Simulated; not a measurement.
Space group R3m:H (No. 160). a = 4.053 Å, b = 4.053 Å, c = 19.936 Å, α = 90.00°, β = 90.00°, γ = 120.00°
| atom | site | symmetry | x | y | z |
| --- | --- | --- | --- | --- | --- |
| In | 3a | 3m | 0.3333 | 0.6667 | 0.1661 |
| Ga | 3a | 3m | 0.6667 | 0.3333 | 0.3331 |
| P | 3a | 3m | 0.6667 | 0.3333 | 0.2138 |
| P | 3a | 3m | 0.3333 | 0.6667 | 0.0369 |

Equation of state of this InGaP$_{2}$ structure (not necessarily the ground state), with shape and atoms relaxed at each volume where symmetry leaves them free. Method: DFT PBE, scalar-relativistic, plane waves, PAW.

Settings: cutoff 420 eV, Γ-centred mesh 12×12×12 on the computed 4-atom cell, Gaussian smearing of 0.02 eV; no spin polarisation.

| V (Å³/atom) | E − E(largest V) (meV/atom) | P (GPa) | gap on mesh (eV) |
| --- | --- | --- | --- |
| 22.220 | 4.04 | 4.69 | 0.83 |
| 22.929 | -10.94 | 2.15 | 0.68 |
| 23.638 | -15.58 | 0.01 | 0.53 |
| 24.347 | -11.48 | -1.81 | 0.39 |
| 25.056 | 0.00 | -3.34 | 0.25 |

Problem. Fit a third-order Birch–Murnaghan equation to E(V).

Solution. V0 = 23.64 Å³/atom, B0 = 66 GPa, B0' = 4.6.

Wall time of the runs with 4 atoms in the input, where recorded: PBE cell relaxation, 58 s on 2 threads; PBE fixed-volume relaxation (4 runs), 2.2 to 4 min each on one thread. They ran on various AMD EPYC, Arm Neoverse and Intel Xeon processors. This isn't a like-for-like benchmark. The hosts were shared, so the times are rough. The program was a development build.
